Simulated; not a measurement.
## Nb$_{2}$O$_{5}$: enthalpy under pressure, worked through

These are results of DFT r2SCAN, scalar-relativistic, plane waves, PAW, not measurements. Settings: 500 eV cutoff, 6×6×6 k-mesh, Gaussian smearing of 0.02 eV, no spin polarisation.

The relaxed crystal:

```yaml
crystal:
  lattice:
    - [6.44747, -1.91193, 0.00769]
    - [6.44747, 1.91193, 0.00769]
    - [-0.05359, 0.00000, 3.98238]
  atoms:
    - { symbol: Nb, position: [0.85365, 0.85365, 0.93349] }
    - { symbol: Nb, position: [0.14635, 0.14635, 0.06651] }
    - { symbol: O, position: [0.85121, 0.85121, 0.48794] }
    - { symbol: O, position: [0.14879, 0.14879, 0.51206] }
    - { symbol: O, position: [0.00000, 0.00000, 0.00000] }
    - { symbol: O, position: [0.68479, 0.68479, 0.00397] }
    - { symbol: O, position: [0.31521, 0.31521, 0.99603] }
```

Cell and atoms were relaxed at each target pressure within the start's symmetry (C2/m), at zero temperature; other phases can be more stable under pressure. H = E + PV with P the target; E is the free energy at the smearing used, whose derivative the pressure is, per atom and counted from zero pressure.

| P (GPa) | V (Å³/atom) | E − E0 (meV) | H − H0 (meV) |
| --- | --- | --- | --- |
| 0 | 14.026 | 0.0 | 0.0 |
| 2 | 13.853 | 1.1 | 174.0 |
| 5 | 13.626 | 6.0 | 431.2 |
| 10 | 13.298 | 21.2 | 851.2 |
| 20 | 12.750 | 72.0 | 1663.5 |

**Question.** Thermodynamics gives dH/dP = V along a relaxed path. Integrate V over P by the trapezoid rule and compare with the computed enthalpies.

**Answer.** With 1 eV/Å³ = 160.22 GPa, each step adds the mean volume times ΔP / 160.22:
```csv
P (GPa),∫V dP (meV),H − H0 (meV),difference (meV)
2,174.0,174.0,0.0
5,431.3,431.2,0.0
10,851.4,851.2,0.2
20,1664.3,1663.5,0.7
```

V(P) curves upward, so the trapezoid rule runs high; integrating a smooth curve through the same points (P as a polynomial of degree 4 in ln V) puts that excess at about 0.8 meV at 20 GPa, against the 0.7 meV found.

**Question.** At 20 GPa, how much of the enthalpy change is stored energy and how much is the PV term?

**Answer.** E rises by 72 meV/atom and PV is 20 × 12.750 / 160.22 = 1592 meV/atom, so PV makes 96 % of ΔH. So between rival structures at high pressure a small difference in volume can outweigh the difference in energy: 1 % of this volume is worth 15.9 meV/atom at this pressure.

**Question.** What bulk modulus do the lowest pressures give?

**Answer.** From the pressures that the runs reached, -2.00 GPa (14.221 Å³) and 2.01 GPa (13.853 Å³), B = −ΔP/Δln V = 4.01 / 0.0262 = 153 GPa, a mean over that range.

**Question.** The gap is 2.777 eV at -2.00 GPa and 2.703 eV at 2.01 GPa. What pressure coefficient and volume deformation potential follow?

**Answer.** dE_g/dP = -18.3 meV/GPa, and a_V = dE_g/d ln V = −B dE_g/dP = 2.80 eV. A gap that closes or barely moves under pressure is usual where the conduction edge lies away from the zone centre, has d character, or where the bands broaden faster than they shift. If the edges move to other points of the zone within the range, this is a mean of two slopes. Gaps are generalised Kohn–Sham gaps over the whole zone.

Run times: 11 of the runs behind this (inputs of 7 atoms) took 18 to 79 s of wall time each (median 41 s), on 2 threads of Arm Neoverse V2 or virtual AMD Turin (Zen 5). Of these: r2SCAN cell relaxation, 79 s. Launch command: `dft run input.yaml --threads 2 --pin off --max-ram 5120MiB --backend cpu --events-out ev --progress --plain --runs-dir out`. The hosts were shared, and the program was a development build.
